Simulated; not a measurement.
**Coordination and ¹⁷O quadrupole coupling in Ir₂Pb₂O₇**

Cell: a Materials Project structure (computed, not necessarily an observed phase), its atoms then relaxed with r2SCAN in this cell.

Space group Fd-3m:1 (No. 227); a = 10.2971 Å.

```
site  Wyckoff  site symmetry       x       y       z
  Ir      16c           .-3m  0.6250  0.3750  0.8750
  Pb      16d           .-3m  0.1250  0.3750  0.8750
  O9      48f           2.mm  0.5000  0.5000  0.2038
 O21       8b           -43m  0.2500  0.2500  0.7500
```

One atom of each set is listed; the run and its k-mesh use a cell of 22 atoms with edges of 7.28, 7.28, 7.28 Å.

Computed with an electronic-structure code: DFT, r2SCAN, plane waves and PAW, scalar-relativistic, 500 eV cutoff, Γ-centred 4×4×4 k-points, Fermi–Dirac smearing 0.01 eV.

Q(¹⁷O) = -25.58 mb.

(1) Order the O environments from the weakest to the strongest quadrupole coupling.
A. O9: 2 Ir at 1.99 Å, angle 132°; also 2 Pb at 2.53 Å
B. O21: 4 Pb at 2.23 Å

## Answers

(1) B (0 MHz, η = –), A (3.73 MHz, η = 0.75).

O21 sits on a cubic site, where every gradient vanishes. At O9 V_zz runs parallel to the line that joins its two neighbours (within 1°).

Without spin–orbit coupling the gradients at and beside Ir can be off by some per cent, at some sites by more. With a gap of 0.2 eV on this mesh, the gradients can still move by some per cent as the k-mesh gets denser.

Time and hardware: the run behind this (22 atoms in its input) took 84 s of wall time on 4 threads of Arm Neoverse N1, with a peak memory of 2 GiB. Command: `dft run input.yaml --threads 4 --pin off --max-ram 8192MiB --backend cpu --events-out ev --progress --plain --runs-dir out`. The host was shared with other jobs. The program was a development build.
